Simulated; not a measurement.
Crystal: CuO.

```
CELL_PARAMETERS angstrom
0.00000 2.11656 2.11656
2.11656 0.00000 2.11656
2.11656 2.11656 0.00000
ATOMIC_POSITIONS crystal
Cu 0.02950 0.02810 0.90803
O 0.47050 0.47190 0.59197
```

The cell comes from a database or a generator and needn't be the stable form of this composition.

Base run:

```yaml
Program: an electronic-structure code
Functional: PBE
Potentials_or_basis: built-in PAW
Cutoff: 800 eV
Density_cutoff: 3200 eV
k_mesh: 11 × 11 × 11
Occupations: fermi-dirac, width 0.05 eV
Spin: no spin polarisation
```

Its results: band gap on the k mesh none (metal or under the smearing width); pressure 18.4 GPa; largest force 0.932 eV/Å.

Problem. The run is repeated on the same cell with these changes: functional from PBE to r2SCAN; cutoff from 800 eV to 500 eV (not typed: the program's choice for these potentials). What comes out?

Solution. Band gap on the k mesh none (metal or under the smearing width); pressure 11.0 GPa; largest force 0.884 eV/Å.

Caveats: an odd number of electrons without spin polarisation forces a metal; a magnetic or distorted state may lie lower; the run has no spin polarisation; semilocal functionals often make such compounds metallic where correlation or magnetic order opens a gap, which also shifts bond lengths; so large a pressure means that the cell lies far from this level's equilibrium, or that cutoff or potentials fall short (some runs); the PAW data sets come from PBE, with cores solved anew for the run's functional, which leaves a small shift of forces and pressure (some runs).

Wall time of the runs with 2 atoms in the input: PBE single point, 22 s on 2 threads of Arm Neoverse V1; r2SCAN band structure, 29 s on 2 threads of Arm Neoverse V2. Launch command: `dft run input.yaml --threads 2 --pin off --max-ram 5632MiB --backend cpu --events-out ev --progress --plain --runs-dir out`. This isn't a like-for-like benchmark. The hosts were shared, so the times are rough. The program was a development build.
